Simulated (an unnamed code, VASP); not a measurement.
One calculation of CuCl, two programs

```
CELL_PARAMETERS angstrom
3.93589 0.00000 0.00000
-1.96795 3.40858 0.00000
0.00000 0.00000 6.46252
ATOMIC_POSITIONS crystal
Cu 0.66667 0.33333 0.50000
Cu 0.33333 0.66667 0.00000
Cl 0.66667 0.33333 0.88500
Cl 0.33333 0.66667 0.38500
```

Change from the starting cell: volume scaled by 1.02.

Alike in both runs: task single point; functional PBE; k mesh 8 × 8 × 4; occupations fermi-dirac, width 0.05 eV; no spin polarisation.

|  | VASP | unnamed code |
| --- | --- | --- |
| version | VASP 6.6.1 | unnamed code |
| potentials or method | VASP PAW PBE potentials, release 64 (Cu, Cl) | unnamed-code PAW |
| plane-wave cutoff (eV) | 520 | 420 |
| valence electrons in the cell | 36 | 52 |

The unnamed code gave:

| Quantity | Value |
| --- | --- |
| gap on the k mesh at the Fermi level (eV) | 0.41 |
| least direct gap on the mesh (eV) | 0.41 |
| pressure (GPa) | -3.1 |
| largest component of the traceless stress (GPa) | 0.17 |
| rms of the force components (eV/Å) | 0.016 |

**Question.** What did VASP give for the same quantities?

**Answer.** gap on the k mesh at the Fermi level (eV): 0.42; least direct gap on the mesh (eV): 0.42; pressure (GPa): -3.0; largest component of the traceless stress (GPa): 0.19; rms of the force components (eV/Å): 0.018.

Atom by atom the forces differ by 0.001 eV/Å (rms over components). The two sets of potentials don't hold the same shells in valence.

Cost of the runs:

- unnamed code: 9.7 s of wall time on 2 threads of an Intel Xeon at 2.7 GHz, started by `dft run input.yaml --threads 2 --pin off --max-ram 5120MiB --backend cpu --events-out ev --progress --plain --runs-dir out`.

Each time is that of a single run on a shared host, so it is rough. A time includes anything else that the run computed. The unnamed code was a development build.
